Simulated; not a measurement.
**GdGa2 (P6/mmm): majority and minority states**

```
CELL_PARAMETERS angstrom
4.22300 0.00000 0.00000
-2.11150 3.65723 0.00000
0.00000 0.00000 4.13700
ATOMIC_POSITIONS crystal
Gd 0.00000 0.00000 0.00000
Ga 0.33333 0.66667 0.50000
Ga 0.66667 0.33333 0.50000
```

The geometry is a structure as deposited in COD, held fixed and not relaxed.

Settings: PBE, 7×7×6 k mesh, Fermi–Dirac smearing of 0.03 eV. LAPW is all-electron LAPW. Site moments are integrated in spheres about the atoms. Start moments (μB): Gd1 7. DFT+U (Dudarev's form): U = 3.0 eV on Gd f.

Give the density of states by spin, smoothed by a Gaussian of 0.15 eV.


| E − E_F (eV) | majority (states/eV/cell) | minority (states/eV/cell) |
| --- | --- | --- |
| -7.00 | 0.37 | 0.40 |
| -6.60 | 15.14 | 0.02 |
| -6.20 | 2.49 | 0.06 |
| -5.80 | 0.43 | 0.45 |
| -5.40 | 0.42 | 0.42 |
| -5.00 | 0.35 | 0.34 |
| -4.60 | 0.24 | 0.23 |
| -4.20 | 0.23 | 0.21 |
| -3.80 | 0.33 | 0.25 |
| -3.40 | 0.33 | 0.34 |
| -3.00 | 0.41 | 0.29 |
| -2.60 | 0.84 | 0.62 |
| -2.20 | 0.68 | 0.86 |
| -1.80 | 0.86 | 0.66 |
| -1.40 | 0.97 | 0.90 |
| -1.00 | 1.27 | 0.89 |
| -0.60 | 1.03 | 1.17 |
| -0.20 | 0.68 | 0.82 |
| 0.20 | 0.61 | 0.67 |
| 0.60 | 0.26 | 0.61 |
| 1.00 | 0.09 | 0.34 |
| 1.40 | 0.58 | 3.50 |
| 1.80 | 1.26 | 14.22 |
| 2.20 | 0.98 | 1.06 |
| 2.60 | 1.12 | 1.51 |
| 3.00 | 1.47 | 0.96 |
| 3.40 | 1.68 | 1.15 |
| 3.80 | 1.76 | 1.29 |
| 4.20 | 1.27 | 1.63 |
Site moments (μB): Gd1 7.08, Ga2 -0.02, Ga3 -0.02. Cell moment 7.25 μB.

Löwdin populations of d and f shells (filled inner shells left out):

```json
{"shell": "Gd1 5d", "up": "1.23", "down": "0.90"}
{"shell": "Gd1 4f", "up": "7.00", "down": "0.03"}
```

Further occupied bands lie below the window, the nearest with its top at -7.0 eV.

Spin–orbit coupling is left out although heavy atoms are present. With open f shells a run can end in a state that isn't the lowest. None of this fixes the real material's magnetic order: only patterns that fit the cell were computed, without spin fluctuations and on one mesh and smearing, with a functional that can overstate moments.

Time and hardware: the run behind this (3 atoms in its input) took 14 s on 2 threads of AMD EPYC 9R45 (Zen 5), with a peak memory of 0.76 GiB. Command: `dft run input.yaml --threads 2 --pin off --max-ram 6144MiB --backend cpu --events-out ev --progress --plain --runs-dir out`. The host was shared, and the program was a development build.
